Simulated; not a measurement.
# GaPO₄ — Ga-69 NMR of the central transition

Cell: a Materials Project structure (computed, not necessarily an observed phase).

Space group P3_121 (No. 152); a = 4.8963, c = 11.0897 Å, γ = 120.00°.

```
site  Wyckoff  site symmetry       x       y       z
  Ga       3b            .2.  0.5447  0.5447  0.5000
   P       3a            .2.  0.5452  0.5452  0.0000
  O7       6c              1  0.2742  0.4076  0.6289
 O13       6c              1  0.4083  0.3211  0.8923
```

One atom of each set is listed.

The numbers come from a DFT calculation (PBE, plane waves and PAW, scalar-relativistic, 420 eV cutoff, Γ-centred 5×5×2 k-points, Fermi–Dirac smearing 0.02 eV).

Ga-69 has I = 3/2 and Q = 171.0 mb (Pyykkö 2018); at 14.1 T its Larmor frequency is ν₀ = 144.5 MHz. Only the quadrupole interaction is simulated: positions count from each site's isotropic chemical shift, and shift anisotropy, dipolar and J coupling are left out.

Simulated pattern of one Ga site (static powder, Gaussian broadening 10 kHz):

| offset (kHz) | height |
| --- | --- |
| -147.9 | 0 |
| -137.9 | 16 |
| -128.0 | 41 |
| -118.0 | 45 |
| -108.0 | 48 |
| -98.1 | 51 |
| -88.1 | 55 |
| -78.2 | 60 |
| -68.2 | 67 |
| -58.2 | 79 |
| -48.3 | 100 |
| -38.3 | 88 |
| -28.4 | 76 |
| -18.4 | 71 |
| -8.4 | 70 |
| 1.5 | 68 |
| 11.5 | 61 |
| 21.4 | 72 |
| 31.4 | 99 |
| 41.3 | 70 |
| 51.3 | 47 |
| 61.3 | 39 |
| 71.2 | 15 |
| 81.2 | 0 |

Task: Which |C_Q| and η does the pattern imply?

Result: The pattern spans 206 kHz before broadening and its centre of gravity is at -29.7 kHz, which fixes P_Q; the places of the horns and steps fix η. That gives P_Q = 13.1 MHz, |C_Q| = 12.6 MHz and η = 0.49. The sign of C_Q can't be read from the pattern.

At this cell the PBE pressure is 7 GPa, so with PBE the cell would grow if it were relaxed. The entry's cell may itself be off. The largest force is 0.7 eV/Å, so the atoms aren't at the calculated equilibrium and relaxing them would move these values.

The run behind this (18 atoms in its input) took 27 s on one thread of Arm Neoverse V2. Command: `dft run input.yaml --threads 1 --pin off --max-ram 2560MiB --backend cpu --events-out ev --progress --plain --runs-dir out`. The host was shared with other jobs. The program was a development build.
